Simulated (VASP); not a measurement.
ZrMo2:

```
Zr Mo
1.0
     0.00000    3.79000    3.79000
     3.79000    0.00000    3.79000
     3.79000    3.79000    0.00000
Zr Mo
2 4
Direct
  0.00000 0.00000 0.00000
  0.25000 0.25000 0.25000
  0.62500 0.62500 0.62500
  0.12500 0.62500 0.62500
  0.62500 0.62500 0.12500
  0.62500 0.12500 0.62500
```

* Program: VASP 6.6.1
* Task: relaxation of cell and atoms
* Functional: PBE
* Potentials or basis: VASP PAW PBE potentials, release 64 (Zr_sv, Mo_sv)
* Cutoff: 600 eV
* k mesh: 7 × 7 × 7
* Occupations: fermi-dirac, width 0.1 eV
* Spin: no spin polarisation

At the start: pressure 2.7 GPa; volume 18.15 Å³/atom.

**Question.** How do energy, volume and symmetry change on relaxing?

**Answer.** Over 3 steps the energy falls by 2.1 meV/atom and the volume is 18.40 Å³/atom (+1.4 %); space group Fd-3m (No. 227, to 0.05 Å).

Step by step:
```
step  energy change (eV)  largest force (eV/Å)  pressure (GPa)  volume (Å³)
   1              0.0000                0.0000            2.71       108.88
   2              0.0455                0.0000           -5.38       113.79
   3             -0.0128                0.0000           -0.03       110.42
```

Final structure:
```
Zr Mo
1.0
     0.00000    3.80781    3.80781
     3.80781    0.00000    3.80781
     3.80781    3.80781    0.00000
Zr Mo
2 4
Direct
  0.00000 0.00000 0.00000
  0.25000 0.25000 0.25000
  0.62500 0.62500 0.62500
  0.12500 0.62500 0.62500
  0.62500 0.62500 0.12500
  0.62500 0.12500 0.62500
```

Timing: the PBE cell relaxation behind this (6 atoms in its input) needed 13 min on one MPI rank of Intel Xeon 6975P-C (Granite Rapids). The command was `mpirun -np 1 vasp_std > vasp.out`. The host was shared with other jobs, which can slow a run.
